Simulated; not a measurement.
Two inputs for HgF2 with indium replacing Hg

Cell: a supercell of HgF2 (fluorite type, Fm-3m) built from a Materials Project structure (computed, not necessarily an observed phase), with all atoms left at the host's positions.

```cif
data_InHg7F16
_symmetry_space_group_name_H-M 'Fm-3m'
_symmetry_Int_Tables_number 225
_cell_length_a 11.1127
_cell_length_b 11.1127
_cell_length_c 11.1127
_cell_angle_alpha 90.000
_cell_angle_beta 90.000
_cell_angle_gamma 90.000
loop_
_atom_site_label
_atom_site_type_symbol
_atom_site_symmetry_multiplicity
_atom_site_Wyckoff_symbol
_atom_site_fract_x
_atom_site_fract_y
_atom_site_fract_z
In In 4 a 0.0000 0.0000 0.0000
Hg2 Hg 24 d 0.2500 0.2500 0.0000
Hg8 Hg 4 b 0.5000 0.5000 0.5000
F9 F 32 f 0.3750 0.3750 0.3750
F12 F 32 f 0.8750 0.6250 0.6250
```

One atom of each set is listed; the run and its k-mesh use a cell of 24 atoms with edges of 7.86, 7.86, 7.86 Å.

Reference run. Method: Kohn–Sham DFT, PBE, plane waves and PAW, scalar-relativistic, 420 eV cutoff, Γ-centred 3×3×3 k-points, Fermi–Dirac smearing 0.01 eV, cell charge +1.

Task: The input is changed as follows: `hamiltonian.dispersion`: not typed → d3bj; `scf.occupations.width`: 0.01 → 0.3; `basis.xc_grid`: not typed → 3. What happens to V_zz (10²¹ V/m²) and η?

Result: 

```
site  V_zz reference  η reference  V_zz changed  η changed
  In            0.00            –          0.00          –
 Hg2           -1.84         0.67         -1.45       0.50
  F9           -0.43         0.00         -0.30       0.00
 F12            3.60         0.00          3.24       0.00
```

The largest change of V_zz is on Hg2, from -1.84 to -1.45. In per cent, |V_zz| changes by -21 on Hg, -10 on F (all sites that start above 0.5). Where |V_zz| stays above 0.1, η moves most on Hg2, from 0.67 to 0.50. Other sites without a gradient aren't listed. The dispersion term itself leaves the density as it is. SCF iterations: 9 and 9. In the changed run the smearing of 0.30 eV is wide against a gap of 0.6 eV, so its values aren't converged ones.

On the reference run: The defect repeats with the cell of 24 atoms, so it feels its images: sites between two images don't show the values beside a lone defect, and zeros or small values of η there can come from the images' arrangement. A uniform background compensates the cell's charge. Spin–orbit coupling is left out, which by the program's warning shifts gradients at and beside heavy atoms such as Hg by some per cent, and by up to a factor of two. With a gap of 0.6 eV on this mesh, small gradients can still move by 0.1 × 10²¹ V/m² or more as the k-mesh gets denser. The neighbours have not yet relaxed around the defect (largest force 1.3 eV/Å), so a real crystal will differ.

Timing: of two timed runs behind this (inputs of 24 atoms), the shorter took 18 s of wall time and the longer 19 s, on one thread of AMD EPYC 9R14 (Zen 4). Launch command: `dft run input.yaml --threads 1 --pin off --max-ram 3072MiB --backend cpu --events-out ev --progress --plain --runs-dir out`. The machines were shared, and the program was a development build.
